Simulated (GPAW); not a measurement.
# Ba3PbO (Pm-3m) in GPAW: reference runs

Reference runs on Ba3PbO: the cell as given.

Program: GPAW 26.7.0. These are calculated values, not measurements. Logs are shortened: lines on timing, memory, paths and dates and some standing lists are left out, and cuts for length are marked. The log counts tension as positive stress, the text compression.

### Step 1. The crystal as given

Symmetry: Pm-3m, No. 221, cubic system. Conventional cell: a = 5.459 Å, b = 5.459 Å, c = 5.459 Å, α = 90.00°, β = 90.00°, γ = 90.00°. Pb (site symmetry m-3m) is surrounded by 12 Ba at 3.86 Å. Ba (site symmetry 4/mmm) has 2 O at 2.73 Å as nearest neighbours. O (site symmetry m-3m) has 6 Ba at 2.73 Å as nearest neighbours.

### Step 2. Single point, PBEsol

Input file run.py:

```python
from ase import Atoms
from ase.dft.bandgap import bandgap
from ase.io import write
from ase.units import Bohr, GPa
from gpaw import GPAW, PW, setup_paths
from gpaw.elf import elf_from_dft_calculation

setup_paths.insert(0, '.')

atoms = Atoms(['Pb', 'Ba', 'Ba', 'Ba', 'O'],
              cell=[[5.459, 0.0, 0.0],
                    [0.0, 5.459, 0.0],
                    [0.0, 0.0, 5.459]],
              scaled_positions=[[0.0, 0.0, 0.0],
                                [0.5, 0.5, 0.0],
                                [0.5, 0.0, 0.5],
                                [0.0, 0.5, 0.5],
                                [0.5, 0.5, 0.5]],
              pbc=True)

calc = GPAW(mode=PW(800),
            xc='PBEsol',
            kpts={'size': (5, 5, 5), 'gamma': True},
            occupations={'name': 'fermi-dirac', 'width': 0.05},
            nbands=41,
            convergence={'density': 1e-05, 'energy': 1e-05},
            maxiter=150,
            txt='gpaw.txt')
atoms.calc = calc
energy = atoms.get_potential_energy()
forces = atoms.get_forces()
stress = atoms.get_stress()
calc.write('gs.gpw')
write('result.traj', atoms)
print(f'Energy: {energy:.6f} eV')
print('Forces (eV/A):')
print(forces.round(4))
print('Stress (GPa):', (stress / GPa).round(3))
print('Fermi level:', round(calc.get_fermi_level(), 4), 'eV')
print(f'Gap: {bandgap(calc)[0]:.4f} eV, direct: {bandgap(calc, direct=True)[0]:.4f} eV')

# fields on the real-space grid
write('density.cube', atoms, data=calc.get_pseudo_density() * Bohr**3)
write('potential.cube', atoms, data=calc.get_electrostatic_potential())
write('elf.cube', atoms, data=elf_from_dft_calculation(calc).data)
```

Potentials or basis: PAW data sets generated in the run's folder for this functional, pw.

Run with:

```
$ gpaw-setup -f PBEsol Ba O Pb
$ OMP_NUM_THREADS=1 python run.py
```

gpaw.txt:

```text
__  _  _
 | _ |_)|_||  |
 |__||  | ||/\| - 26.7.0

Input parameters:
  mode=PW(ecut=800.0),
  convergence={'density': 1e-05, 'energy': 1e-05},
  kpts=MonkhorstPack(size=(5, 5, 5), gamma=True),
  maxiter=150,
  nbands=41,
  occupations=Occupations(name='fermi-dirac', width=0.05),
  xc=XC(name='PBEsol')

Diagonalizing LCAO Hamiltonian
Converting LCAO to pw mode
    .------------.
   /|            |
  / |            |
 *  |            |
 |  |            |
 |Ba|    O       |
 |  |            |
 |  .--Ba--------.
 | /            /
 |/      Ba    /
 Pb-----------*

Atoms  # Å, Bohr magnetons
|   | symbol |        x |        y |        z |    initial magnetic moments |
|---|--------|----------|----------|----------|-----------------------------|
| 0 |     Pb | 0.000000 | 0.000000 | 0.000000 | ( 0.0000,  0.0000,  0.0000) |
| 1 |     Ba | 2.729500 | 2.729500 | 0.000000 | ( 0.0000,  0.0000,  0.0000) |
| 2 |     Ba | 2.729500 | 0.000000 | 2.729500 | ( 0.0000,  0.0000,  0.0000) |
| 3 |     Ba | 0.000000 | 2.729500 | 2.729500 | ( 0.0000,  0.0000,  0.0000) |
| 4 |      O | 2.729500 | 2.729500 | 2.729500 | ( 0.0000,  0.0000,  0.0000) |

Unit cell  # Å
| periodic |        x |        y |        z |  lengths |    angles |
|----------|----------|----------|----------|----------|-----------|
|      yes | 5.459000 | 0.000000 | 0.000000 | 5.459000 | 90.000000 |
|      yes | 0.000000 | 5.459000 | 0.000000 | 5.459000 | 90.000000 |
|      yes | 0.000000 | 0.000000 | 5.459000 | 5.459000 | 90.000000 |

Number of symmetries: 48
Symmetry operations  # r_c * U_cc + t_c -> r_c
|    | kind |            matrix            |
|----|------|------------------------------|
|  0 |  E   |  1, 0, 0,  0, 1, 0,  0, 0, 1 |
|  1 |  σ   |  1, 0, 0,  0, 1, 0,  0, 0,-1 |
|  2 |  σ   |  1, 0, 0,  0, 0, 1,  0, 1, 0 |
|  3 |  C4  |  1, 0, 0,  0, 0, 1,  0,-1, 0 |
|  4 |  C4  |  1, 0, 0,  0, 0,-1,  0, 1, 0 |
|  5 |  σ   |  1, 0, 0,  0, 0,-1,  0,-1, 0 |
|  6 |  σ   |  1, 0, 0,  0,-1, 0,  0, 0, 1 |
|  7 |  C2  |  1, 0, 0,  0,-1, 0,  0, 0,-1 |
|  8 |  σ   |  0, 1, 0,  1, 0, 0,  0, 0, 1 |
|  9 |  C2  |  0, 1, 0,  1, 0, 0,  0, 0,-1 |
| 10 |  C3  |  0, 1, 0,  0, 0, 1,  1, 0, 0 |
| 11 |  S6  |  0, 1, 0,  0, 0, 1, -1, 0, 0 |
| 12 |  S6  |  0, 1, 0,  0, 0,-1,  1, 0, 0 |
| 13 |  C3  |  0, 1, 0,  0, 0,-1, -1, 0, 0 |
| 14 |  C4  |  0, 1, 0, -1, 0, 0,  0, 0, 1 |
| 15 |  S4  |  0, 1, 0, -1, 0, 0,  0, 0,-1 |
| 16 |  C3  |  0, 0, 1,  1, 0, 0,  0, 1, 0 |
| 17 |  S6  |  0, 0, 1,  1, 0, 0,  0,-1, 0 |
| 18 |  σ   |  0, 0, 1,  0, 1, 0,  1, 0, 0 |
| 19 |  C4  |  0, 0, 1,  0, 1, 0, -1, 0, 0 |
| 20 |  C2  |  0, 0, 1,  0,-1, 0,  1, 0, 0 |
| 21 |  S4  |  0, 0, 1,  0,-1, 0, -1, 0, 0 |
| 22 |  S6  |  0, 0, 1, -1, 0, 0,  0, 1, 0 |
| 23 |  C3  |  0, 0, 1, -1, 0, 0,  0,-1, 0 |
| 24 |  S6  |  0, 0,-1,  1, 0, 0,  0, 1, 0 |
| 25 |  C3  |  0, 0,-1,  1, 0, 0,  0,-1, 0 |
| 26 |  C4  |  0, 0,-1,  0, 1, 0,  1, 0, 0 |
| 27 |  σ   |  0, 0,-1,  0, 1, 0, -1, 0, 0 |
| 28 |  S4  |  0, 0,-1,  0,-1, 0,  1, 0, 0 |
| 29 |  C2  |  0, 0,-1,  0,-1, 0, -1, 0, 0 |
| 30 |  C3  |  0, 0,-1, -1, 0, 0,  0, 1, 0 |
| 31 |  S6  |  0, 0,-1, -1, 0, 0,  0,-1, 0 |
| 32 |  C4  |  0,-1, 0,  1, 0, 0,  0, 0, 1 |
| 33 |  S4  |  0,-1, 0,  1, 0, 0,  0, 0,-1 |
| 34 |  S6  |  0,-1, 0,  0, 0, 1,  1, 0, 0 |
[... 100 lines left out ...]
    |   5s |  2.000 |     -33.673 |    1.164 |
    |   6s |  2.000 |      -3.245 |    1.164 |
    |   5p |  6.000 |     -18.749 |    1.164 |
    |    p |        |       0.000 |    1.164 |
    |    d |        |       0.000 |    1.164 |
    |    d |        |      27.211 |    1.164 |

    Using partial waves for Ba as LCAO basis

  O:
    name:    Oxygen
    Z:       8.0
    valence: 6
    core:    2
    charge:  0.0  # [|e|]
    compensation charges:
      type: gauss
      rc: 0.21  # [Å]
      lmax: 2
    cutoffs:
      filter: 1.17  # [Å]
      core: 0.83  # [Å]
    projectors
    | kind |    occ | energy [eV] | rcut [Å] |
    |------|--------|-------------|----------|
    |   2s |  2.000 |     -23.808 |    0.688 |
    |   2p |  4.000 |      -8.972 |    0.598 |
    |    s |        |       3.404 |    0.688 |
    |    p |        |      18.239 |    0.598 |
    |    d |        |       0.000 |    0.619 |

    Using partial waves for O as LCAO basis

Reference energy: -1232729.145278  # eV

eigensolver:
  PPCG
  Converge bands: occupied
  niter=2

density mixing:
  MSR1-Mixer
  Pratt-step length: 0.05
  Maximum mixing coefficient: 0.75
  Old densities: 10
  SVD Regularization: 0.005
  Good broyden scale: 1.0
  Trust region scale: 1.0
  Backstep threshold: 4.0
  History deletion threshold: 6.0
  Fourier metric: weight=20.0, sigma=0.015

occupation numbers:
  Fermi-Dirac:
    width: 0.0500  # eV

poisson solver:
  ecut: 6400.0  # eV

xc functional:
  name: PBEsol with 2 nearest neighbor stencil

convergence criteria:
- Maximum integral of absolute [dens]ity change: 1e-05 electrons / valence electron
- Maximum [total energy] change in last 3 cyles: 1e-05 eV / valence electron
- Maximum integral of absolute [eigenst]ate change: 4e-08 eV^2 / valence electron
maximum number of iterations: 150

SCF iterations
|iter     | |      energy | eigst |  dens |
|---------|-|-------------|-------|-------|
|iter:   1| |  -24.527568 | +0.68 |       |
|iter:   2| |  -24.598571 | -0.77 | -1.07 |
|iter:   3| |  -23.228969 | -1.18 | -1.15 |
|iter:   4| |  -23.104811 | -2.56 | -1.46 |
|iter:   5| |  -23.085670 | -3.07 | -1.76 |
|iter:   6| |  -23.086760 | -3.91 | -2.21 |
|iter:   7| |  -23.086900 | -4.80 | -2.72 |
|iter:   8| |  -23.086908c| -5.65 | -3.46 |
|iter:   9| |  -23.086904c| -6.79 | -4.06 |
|iter:  10| |  -23.086904c| -8.04c| -4.83 |
|iter:  11| |  -23.086904c| -8.21c| -5.39c|

Converged in 11 steps
Energy contributions relative to reference atoms: (reference = -1232729.145278)

Energy contributions:
  Kinetic:          17.946188
  Coulomb:         -10.490361
  Zero:              0.142975
  External:          0.000000
  Xc:              -30.683962
  Entropy:          -0.003488
  Spinorbit:         0.000000
  ----------------------------
  Free energy:     -23.088649
  Extrapolated:    -23.086904

dipole moment: (-56.006228, -56.006228, -56.006228)  # |e|*Ang

Fermi level: 7.793
Eigenvalues  # (at kpt = [0.000, 0.000, 0.000])
| band index |      eig [eV] | occ [0-2] |
|------------|---------------|-----------|
|          0 |       -20.615 |     2.000 |
|        ... |               |           |
|         16 |        -5.279 |     2.000 |
|         17 |        -5.279 |     2.000 |
|         18 |        -0.017 |     2.000 |
|         19 |         5.124 |     2.000 |
|         20 |         5.124 |     2.000 |
|         21 |         5.124 |     2.000 |
[... 8 lines left out ...]
|         30 |         8.809 |     0.000 |
|         31 |        10.998 |     0.000 |
|        ... |               |           |
|         40 |        15.607 |     0.000 |

No gap
No difference between direct/indirect transitions

Forces  # eV/Ang
|        x |        y |        z |
|----------|----------|----------|
|  0.00000 |  0.00000 | -0.00000 |  # Pb   0
|  0.00000 |  0.00000 | -0.00000 |  # Ba   1
|  0.00000 | -0.00000 |  0.00000 |  # Ba   2
|  0.00000 |  0.00000 |  0.00000 |  # Ba   3
| -0.00000 | -0.00000 | -0.00000 |  # O    4

Stress tensor  # eV/Ang^3
|        x |        y |        z |
|----------|----------|----------|
| 0.002931 | 0.000000 | 0.000000 |
| 0.000000 | 0.002931 | 0.000000 |
| 0.000000 | 0.000000 | 0.002931 |

# Writing to gs.gpw (mode='')
```

Run time: 60 s. Hardware: 1 thread of Arm Neoverse V2, shared host; peak memory 0.31 GiB.

Results:

```
Free energy            : -23.0886 eV
Pressure               : -0.5 GPa
Band gap on the k mesh : none (metal or under the smearing width)
```
